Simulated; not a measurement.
**HfS2: elastic constants**

How stiff is the crystal, and how unevenly? Runs: cell and atoms relaxed (PAW); elastic constants (PAW); reference run (PAW); in-plane strain -0.02, out-of-plane length and atoms relaxed (PAW); in-plane strain -0.01, out-of-plane length and atoms relaxed (PAW); in-plane strain -0.005, out-of-plane length and atoms relaxed (PAW); in-plane strain +0.005, out-of-plane length and atoms relaxed (PAW); in-plane strain +0.01, out-of-plane length and atoms relaxed (PAW); in-plane strain +0.02, out-of-plane length and atoms relaxed (PAW).

Method: DFT r²SCAN, frozen-core PAW, scalar-relativistic unless said.

### Step 1. The system as given

The structure is trigonal, space group P-3m1 (No. 164). Conventional cell: a = 3.640 Å, b = 3.640 Å, c = 6.056 Å, α = 90.00°, β = 90.00°, γ = 120.00°. Hf (site symmetry -3m) is surrounded by 6 S at 2.54 Å. Around S (site symmetry 3m) lie 3 Hf at 2.54 Å.

As a file:

```xyz
3
Lattice="3.6397 0.0000 0.0000 -1.8198 3.1520 0.0000 0.0000 0.0000 6.0556" Properties=species:S:1:pos:R:3 pbc="T T T"
Hf    0.0000    0.0000    0.0000
S     1.8198    1.0507    4.6262
S     0.0000    2.1014    1.4294
```

Cartesian axes are those of the input's lattice vectors. The structure goes back to a database entry.

### Step 2. Cell and atoms relaxed, PAW

File input.yaml:

```yaml
crystal:
  lattice:
    - [3.63966417999, 0.0, 0.0]
    - [-1.81983209, 3.15204164112, 0.0]
    - [0.0, 0.0, 6.05556247]
  atoms:
    - { symbol: Hf, position: [0.0, 0.0, 0.0] }
    - { symbol: S, position: [0.666666666667, 0.333333333333, 0.76395205] }
    - { symbol: S, position: [0.333333333333, 0.666666666667, 0.23604795] }
kpoints:
  mp_grid: { grid: [10, 10, 6] }
scf:
  occupations: { method: fermi_dirac, width: 0.1 }
hamiltonian:
  xc: r2scan
  pseudopotentials: { kind: paw }
relax:
  f_tol: 0.002
  max_steps: 80
  cell: {}
output:
  forces: true
  stress: true
```

Command:

```bash
$ dft run input.yaml --threads 1 --pin off --max-ram 3072MiB --backend cpu --events-out ev --progress --plain --runs-dir out
```

### Step 4. Elastic constants, PAW

File input.yaml:

```yaml
crystal:
  lattice:
    - [3.64760492616, 0.0, 0.0]
    - [-1.82380246308, 3.15891852902, 0.0]
    - [0.0, 0.0, 6.13415699074]
  atoms:
    - { symbol: Hf, position: [0.0, 0.0, 0.0] }
    - { symbol: S, position: [0.666666666667, 0.333333333333, 0.766448287418] }
    - { symbol: S, position: [0.333333333333, 0.666666666667, 0.233551712582] }
kpoints:
  mp_grid: { grid: [6, 6, 4] }
scf:
  occupations: { method: fixed }
hamiltonian:
  xc: r2scan
  pseudopotentials: { kind: paw }
elastic:
  mode: relaxed_ion
  stencil: two_point
  amplitude: 0.005
```

### Step 5. Reference run, fine mesh, PAW

Edit input.yaml of step 4 so:

```diff
@@ -16,5 +16,12 @@
   pseudopotentials: { kind: paw }
-elastic:
-  mode: relaxed_ion
-  stencil: two_point
-  amplitude: 0.005
+output:
+  forces: true
+  stress: true
+  eigenvalues: true
+  eigenstates:
+    nscf_kmesh: { grid: [10, 10, 6] }
+    de_dk: true
+    e_range: [-9, 11.56072765431]
+checkpoint:
+  write: ck
+  write_wavefunctions: false
```

### Step 6. In-plane strain -0.02, out-of-plane length and atoms relaxed, PAW

File input.yaml:

```yaml
crystal:
  lattice:
    - [3.57465282763, 0.0, 0.0]
    - [-1.78732641382, 3.09574015844, 0.0]
    - [0.0, 0.0, 6.20776687463]
  atoms:
    - { symbol: Hf, position: [0.0, 0.0, 0.0] }
    - { symbol: S, position: [0.666666666667, 0.333333333333, 0.766448287418] }
    - { symbol: S, position: [0.333333333333, 0.666666666667, 0.233551712582] }
kpoints:
  mp_grid: { grid: [6, 6, 4] }
scf:
  occupations: { method: fixed }
hamiltonian:
  xc: r2scan
  pseudopotentials: { kind: paw }
relax:
  f_tol: 0.002
  max_steps: 80
  cell: { fix: [a, b, gamma] }
output:
  forces: true
  stress: true
  write_density: true
  write_potential: true
  elf: true
  volumetric_format: npy
```

### Step 8. In-plane strain -0.01, out-of-plane length and atoms relaxed, PAW

Edit input.yaml of step 6 so:

```diff
@@ -2,5 +2,5 @@
   lattice:
-    - [3.57465282763, 0.0, 0.0]
-    - [-1.78732641382, 3.09574015844, 0.0]
-    - [0.0, 0.0, 6.20776687463]
+    - [3.61112887689, 0.0, 0.0]
+    - [-1.80556443845, 3.12732934373, 0.0]
+    - [0.0, 0.0, 6.17096193268]
   atoms:
@@ -23,5 +23 @@
   stress: true
-  write_density: true
-  write_potential: true
-  elf: true
-  volumetric_format: npy
```

### Step 9. In-plane strain -0.005, out-of-plane length and atoms relaxed, PAW

Edit input.yaml of step 8 so:

```diff
@@ -2,5 +2,5 @@
   lattice:
-    - [3.61112887689, 0.0, 0.0]
-    - [-1.80556443845, 3.12732934373, 0.0]
-    - [0.0, 0.0, 6.17096193268]
+    - [3.62936690152, 0.0, 0.0]
+    - [-1.81468345076, 3.14312393637, 0.0]
+    - [0.0, 0.0, 6.15255946171]
   atoms:
@@ -23 +23,5 @@
   stress: true
+  write_density: true
+  write_potential: true
+  elf: true
+  volumetric_format: npy
```

### Step 10. In-plane strain +0.005, out-of-plane length and atoms relaxed, PAW

Edit input.yaml of step 9 so:

```diff
@@ -2,5 +2,5 @@
   lattice:
-    - [3.62936690152, 0.0, 0.0]
-    - [-1.81468345076, 3.14312393637, 0.0]
-    - [0.0, 0.0, 6.15255946171]
+    - [3.66584295079, 0.0, 0.0]
+    - [-1.8329214754, 3.17471312166, 0.0]
+    - [0.0, 0.0, 6.11575451977]
   atoms:
@@ -23,5 +23 @@
   stress: true
-  write_density: true
-  write_potential: true
-  elf: true
-  volumetric_format: npy
```

### Step 11. In-plane strain +0.01, out-of-plane length and atoms relaxed, PAW

Edit input.yaml of step 10 so:

```diff
@@ -2,5 +2,5 @@
   lattice:
-    - [3.66584295079, 0.0, 0.0]
-    - [-1.8329214754, 3.17471312166, 0.0]
-    - [0.0, 0.0, 6.11575451977]
+    - [3.68408097542, 0.0, 0.0]
+    - [-1.84204048771, 3.19050771431, 0.0]
+    - [0.0, 0.0, 6.0973520488]
   atoms:
```

### Step 12. In-plane strain +0.02, out-of-plane length and atoms relaxed, PAW

Edit input.yaml of step 11 so:

```diff
@@ -2,5 +2,5 @@
   lattice:
-    - [3.68408097542, 0.0, 0.0]
-    - [-1.84204048771, 3.19050771431, 0.0]
-    - [0.0, 0.0, 6.0973520488]
+    - [3.72055702468, 0.0, 0.0]
+    - [-1.86027851234, 3.2220968996, 0.0]
+    - [0.0, 0.0, 6.06054710685]
   atoms:
```

(Steps that only read results are left out.)

What does the calculation give? Wanted: C11; C12; C13; C14; C33; C44; bulk, shear and Young's modulus; Debye temperature from sound speeds; universal anisotropy index.

As calculated:

| quantity | value |
| --- | --- |
| C11 (PAW) | 145 GPa |
| C12 (PAW) | 26 GPa |
| C13 (PAW) | 3 GPa |
| C14 (PAW) | -1 GPa |
| C33 (PAW) | 16 GPa |
| C44 (PAW) | 5 GPa |
| bulk, shear and Young's modulus | 28, 21, 50 GPa |
| Debye temperature from sound speeds | 158 K |
| universal anisotropy index | 14.10 |

**Reading.** All eigenvalues are positive, so the crystal is mechanically stable; by PAW K = 28 and G = 21 GPa, K/G = 1.36, on the brittle side of Pugh's rough line at 1.75, which was drawn for metals. Young's modulus runs from 13 to 140 GPa with direction. Cautions: frozen-core PAW files fitted under PBE, their cores solved anew for the functional of the run; no spin-orbit coupling on heavy atoms; no dispersion correction, so the spacing and stiffness between layers or molecules are poor.

**Sources of the measured values.**

HfS₂, 1T phase (P-3m1): measured values for comparison with calculation

The lattice constants are a = 3.63 Å and c = 5.86 Å for the bulk crystal, quoted from earlier experiment [1, 2]. They suit a check of the relaxed one-layer cell, where c mainly tests the treatment of interlayer dispersion forces.

For the fundamental gap, which is indirect, the quoted experimental values are 1.96, 1.87 and 1.80 eV [1, 2]. This spread of 0.16 eV limits how finely a computed gap can be judged.

The absorption edge of bulk-like flakes moves by −5.13 meV/kbar under hydrostatic pressure at room temperature [1, 2]. The edge was found by extrapolating the squared absorption to zero, and the slope comes from a linear fit. With the help of calculations, the edge is attributed to the direct transition at Γ [1, 2]. The coefficient should therefore be set beside the computed shift of that transition, not that of the indirect gap.

Raman scattering on bulk crystals grown by vapour transport gives linear pressure coefficients of 2.14 cm⁻¹/GPa for the Eg mode, below the first pressure-driven transition, and 4.36 cm⁻¹/GPa for A1g, both at room temperature [3]. Calculated slopes are best taken from 1T cells relaxed at each pressure.

A refractive index of about 2.5 across the measured visible range was derived from the reflectance of a thick flake [4]. It is a single rough value for the whole range, and the reflectance of about 5.6% quoted with it does not match such an index, so it should not be used to judge a calculation.

Sources

[1] "Stress-Tuned Optical Transitions in Layered 1T-MX2 (M= Hf, Zr, Sn; X= S, Se) Crystals" (2022, arXiv:2210.12074)
[2] "Stress-Tuned Optical Transitions in Layered 1T-MX2 (M=Hf, Zr, Sn; X=S, Se) Crystals" (2022, doi:10.3390/nano12193433)
[3] "Pressure-driven phase transitions in bulk HfS$_2$" (2021, arXiv:2110.10991)
[4] "Strain-engineered inverse charge-funnelling in layered semiconductors" (2018, arXiv:1801.09434)

Wall times with 3 atoms in the input: r2SCAN band structure, 6.7 s; r2SCAN relaxation (7 runs), 9.4 to 37 s each; r2SCAN elastic-constant run, 1.9 min. They ran on one thread of Intel Xeon 6975P-C (Granite Rapids). The times give a sense of scale, and aren't a controlled comparison. The hosts were shared with other jobs. The program was a development build.
